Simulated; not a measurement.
## How much do the gradients of HgTe depend on the method?

Cell: a computed structure from the Materials Project (it need not be an observed phase).

Space group P3_121 (No. 152); a = 4.6554, c = 10.4232 Å, γ = 120.00°.

| site | Wyckoff | site symmetry | x | y | z |
| --- | --- | --- | --- | --- | --- |
| Hg | 3a | .2. | 0.3161 | 0.3161 | 0.0000 |
| Te | 3b | .2. | 0.4856 | 0.4856 | 0.5000 |

One atom of each set is listed.

First run. Computed with an electronic-structure code: DFT, PBE, plane waves and PAW, scalar-relativistic, 420 eV cutoff, Γ-centred 8×8×4 k-points, Fermi–Dirac smearing 0.01 eV.

```csv
site,V_zz (10²¹ V/m²),η
Hg,-41.7,0.09
Te,-36.3,0.62
```

Second run. The same atoms and settings, except that the functional is r2SCAN and the cutoff is 500 eV.

**Question.** What does the second run give?

**Answer.** 

| site | V_zz | η | change of V_zz |
| --- | --- | --- | --- |
| Hg | -48.2 | 0.08 | -6.55 |
| Te | -37.6 | 0.60 | -1.29 |

The largest change of V_zz is on Hg, from -41.7 to -48.2. In per cent, |V_zz| changes by +16 on Hg, +4 on Te (all sites that start above 0.5).

Spin–orbit coupling is left out, which by the program's warning shifts gradients at and beside heavy atoms such as Hg by some per cent, and by up to a factor of two.

Of two timed runs behind this (inputs of 6 atoms), the shorter took 48 s of wall time and the longer 1.7 min, on one thread of Arm Neoverse V2. Launch command: `dft run input.yaml --threads 1 --pin off --max-ram 3072MiB --backend cpu --events-out ev --progress --plain --runs-dir out`. The hosts were shared with other jobs. The program was a development build.
